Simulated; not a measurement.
# Infrared modes and screening in Li₃As (P6_3/mmc)

Perturbation theory with PBEsol on the PBEsol cell, ground state and force constants on a 6×6×4 mesh. Spin-unpolarised throughout; all numbers are computed.

The symmetry is P6_3/mmc (No. 194, hexagonal); a = 4.329 Å, c = 7.728 Å in the conventional setting, 15.68 Å³ an atom. Li has 3 As at 2.50 Å; Li has 1 Li at 2.55 Å and 4 As at 2.59–2.81 Å; As has 11 Li at 2.50–2.81 Å.

```xyz
8
Lattice="4.3289 0.0000 0.0000 -2.1644 3.7489 0.0000 0.0000 0.0000 7.7276" Properties=species:S:1:pos:R:3 pbc="T T T"
Li    0.0000    0.0000    1.9319
Li    0.0000    0.0000    5.7957
Li    0.0000    2.4993    4.5182
Li    2.1644    1.2496    0.6545
Li    2.1644    1.2496    3.2093
Li    0.0000    2.4993    7.0731
As    0.0000    2.4993    1.9319
As    2.1644    1.2496    5.7957
```

Optical modes without the longitudinal term:
```
ω (cm⁻¹)  degeneracy  IR intensity, summed over the level ((D/Å)²/amu)
      81           2                                              0.00
     141           1                                              0.00
     180           1                                              3.56
     199           1                                              0.00
     217           2                                              0.00
     240           2                                             28.15
     306           2                                              0.00
     307           2                                              0.00
     309           1                                             15.09
     338           1                                              0.00
     438           2                                              8.25
     440           1                                              0.00
     441           2                                              0.00
     466           1                                              0.00
```

All optical modes at Γ are real, from 81 to 466 cm⁻¹ without the longitudinal term; this says nothing of other wave vectors. The long-range field leaves the highest mode where it is. By the program's warning the force constants, and with them frequencies and ε⁰, aren't converged on this mesh. Of the real levels 4 are infrared active, the strongest at 240 cm⁻¹.

ε∞: 7.53 along x and y, 7.64 along z. With the ions relaxed, ε⁰ is 12.0 along x and y, 12.2 along z. Born charges, averaged over directions: Li +0.80 to +0.85, As -2.50 e.

For comparison, on the r2SCAN cell the mean ε∞ is 6.53 with r2SCAN (ground state on 6×6×4; least gap 1.05 eV), 7.52 with PBE (ground state on 6×6×4; least gap 0.64 eV).

Spin-orbit coupling is left out.

Time and hardware: 8 timed runs behind this took 12 s to 4.2 min of wall time each (median 19 s), on 2 threads of AMD EPYC 7R13 (Zen 3). Among them: PBE relaxation (8 atoms), 12 s; PBEsol relaxation (8 atoms), 12 s; PBE band structure (8 atoms), 14 s; r2SCAN single point (8 atoms), 16 s; r2SCAN relaxation (8 atoms), 21 s; PBEsol phonon run, 3.1 min. Launch command: `dft run input.yaml --threads 2 --pin off --max-ram 29491MiB --backend cpu --events-out ev --progress --plain --runs-dir out`. This isn't a like-for-like benchmark. The hosts were shared, and the program was a development build.
